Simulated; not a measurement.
**CrAgSe2 (R3m): zero-pressure volume and bulk modulus with PBE + D3(BJ)-ATM**

An exercise on one series of results from a longer session: the logs are not shown, and one member is left open.

Method: DFT PBE + D3(BJ)-ATM, scalar-relativistic, plane waves, PAW.

7 further runs of the same task are left out: 6 that didn't finish, 1 set aside as unsound or not needed. Runs told in other sessions of the task aren't counted.

### The starting structure

Symmetry: R3m, No. 160, trigonal system. Conventional cell: a = 3.702 Å, b = 3.702 Å, c = 20.998 Å, α = 90.00°, β = 90.00°, γ = 120.00°. Cr (site symmetry 3m) is surrounded by 6 Se at 2.51 to 2.56 Å. Ag (site symmetry 3m) has 4 Se at 2.52 to 2.77 Å in its first shell of neighbours. Se (site symmetry 3m) is surrounded by 3 Cr at 2.51 Å and 1 Ag at 2.52 Å. Se (site symmetry 3m) is surrounded by 3 Cr at 2.56 Å and 3 Ag at 2.77 Å.

Structure file:

```cif
data_structure
_symmetry_space_group_name_H-M 'R3m:H'
_symmetry_Int_Tables_number 160
_cell_length_a 3.7023
_cell_length_b 3.7023
_cell_length_c 20.9979
_cell_angle_alpha 90.000
_cell_angle_beta 90.000
_cell_angle_gamma 120.000
_cell_volume 249.26
loop_
_atom_site_label
_atom_site_type_symbol
_atom_site_symmetry_multiplicity
_atom_site_Wyckoff_symbol
_atom_site_fract_x
_atom_site_fract_y
_atom_site_fract_z
_atom_site_occupancy
Cr1 Cr 3 a 0.00000 0.00000 0.00460 1
Ag1 Ag 3 a 0.66667 0.33333 0.18717 1
Se1 Se 3 a 0.66667 0.33333 0.06697 1
Se2 Se 3 a 0.00000 0.00000 0.27093 1
```

An earlier run on this cell at PBE gave 2.17 GPa at 20.771 Å³/atom (8×8×8 mesh), mesh gap 0.44 eV, spin moments in the atoms' spheres Cr 2.79; Se -0.08 μB.

The first run:

The input, input.yaml:

```yaml
crystal:
  lattice:
    - [1.8511448054, 1.0687589517, 6.9993127177]
    - [-1.8511448054, 1.0687589517, 6.9993127177]
    - [0.0, -2.1375179034, 6.9993127177]
  atoms:
    - { symbol: Cr, position: [-0.004598792, -0.004598792, -0.004598792], spin: 3.07 }
    - { symbol: Ag, position: [0.146164576, 0.146164576, 0.146164576] }
    - { symbol: Se, position: [0.2663612476, 0.2663612476, 0.2663612476] }
    - { symbol: Se, position: [0.7290729684, 0.7290729684, 0.7290729684] }
basis:
  ecutwfc: 420
  ecutrho_ratio: 4
kpoints:
  mp_grid: { grid: [8, 8, 8] }
hamiltonian:
  xc: pbe
  dispersion: d3bjatm
scf:
  occupations: { method: gaussian, width: 0.05 }
output:
  forces: true
  stress: true
  eigenvalues: true
  populations: true
magnetization:
  spin_polarized: true
relax:
  f_tol: 0.02
  max_steps: 40
  cell: { stress_tol: 0.2, fix: [volume] }
checkpoint:
  read: start.run
  write: ck
  compress: false
  write_wavefunctions: false
  write_every: 100000
```

start.run holds the state of a PBE run on this cell.

Launch:

```console
$ dft run input.yaml --threads 4 --pin off --max-ram 8192MiB --backend cpu --events-out ev --progress --plain --runs-dir out
```

Steps of the session up to this table: At the given cell; Stepping to 20.660 Å³/atom; Stepping to 20.604 Å³/atom; Volume × 0.98 of the new zero; Volume × 1.02 of the new zero; Volume × 0.96 of the new zero; Volume × 1.04 of the new zero.

One table of the session follows, with a row left open; its other results are not shown here.

It belongs to the step «Energy and pressure against volume». 

| volume (Å³/atom) | energy (meV/atom) | pressure (GPa) |
| --- | --- | --- |
| 19.780 | 14.70 | 6.39 |
| 20.192 | ? | ? |
| 20.604 | 0.00 | -0.03 |
| 21.016 | 2.37 | -1.69 |
| 21.428 | 8.28 | -2.88 |

Q: Estimate the row for volume (Å³/atom) = 20.192 from the others.

Worked estimate for «energy (meV/atom)». A straight line through the neighbours (19.780, 14.70) and (20.604, 0.00) gives 14.70 + (0.00 − 14.70) × (20.192 − 19.780) / (20.604 − 19.780) = 7.35; a parabola fitted to 3 rows on both sides gives 4.11.

As computed: energy (meV/atom): 3.23; pressure (GPa): 2.65. In «energy (meV/atom)» the line misses by +4.12 and the parabola by +0.88.

Limits of these values: Warnings in the runs' records: dispersion switch in reach, relaxed geometry near dispersion switch.

Cost: 8 of the runs behind this (inputs of 4 atoms) took 51 s to 3.1 min of wall time each (median 62 s), on 4 threads of Arm Neoverse V1. For example: PBE fixed-volume relaxation, 56 s. The hosts were shared, so the times are rough. The program was a development build.
